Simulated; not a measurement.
Level of theory: DFT PBE+D3(BJ), scalar-relativistic, plane waves, PAW. All cells share a 420 eV cutoff and Γ-centred k meshes spaced at most about 0.3 Å⁻¹ (2π included). No spin polarisation.

Each guess is relaxed in cell and atoms at zero pressure, on a coarse mesh first where it starts far from rest and then on a converged one. The steps can't lower the symmetry of the start, but it can rise. Energies are static (0 K, no zero-point motion).

Two unrelaxed guesses for SnO₂:

A.

```yaml
crystal:
  lattice:
    - [3.02464, 0.00000, 0.00000]
    - [-1.51232, 2.61942, 0.00000]
    - [0.00000, 0.00000, 4.77582]
  atoms:
    - { symbol: Sn, position: [0.00000, 0.00000, 0.50000] }
    - { symbol: O, position: [0.33333, 0.66667, 0.76086] }
    - { symbol: O, position: [0.66667, 0.33333, 0.23914] }
```

B.

```yaml
crystal:
  lattice:
    - [2.96308, 0.00000, 0.00000]
    - [0.00000, 3.06899, 0.00000]
    - [0.00000, 0.00000, 5.25654]
  atoms:
    - { symbol: Sn, position: [0.50000, 0.50000, 0.00000] }
    - { symbol: O, position: [0.00000, 0.50000, 0.74826] }
    - { symbol: O, position: [0.00000, 0.50000, 0.25174] }
```

Task: Do they relax into the same structure? If not, which is lower?

Result: No. A ends lower, by 0.77 eV/atom. A: P-3m1 at 12.6 Å³/atom → P-3m1 (cadmium iodide type) at 13.7 Å³/atom; B: Pmmm at 15.9 Å³/atom → Pmmm at 29.9 Å³/atom. Counting O atoms around Sn (those within 1.25 times the shortest such distance or 1.15 times the sum of covalent radii), the end of A has Sn 6 and the end of B has Sn 4. End of A. Conventional cell: a = 3.216 Å, c = 4.594 Å. Sn has 6 O at 2.11 Å; O has 3 Sn at 2.11 Å. End of B. Conventional cell: a = 3.023 Å, b = 4.965 Å, c = 5.977 Å. Around Sn lie 4 O at 2.02 Å; O has 2 Sn at 2.02 Å.

Ends held by symmetry can be saddle points. Neither end is the lowest form computed: that has the rutile type, space group P4_2/mnm (No. 136), is reached from a Materials Project cell and lies 191 meV/atom below the better end. Some types were kept out of the candidates beforehand, so the set may lack a known form.
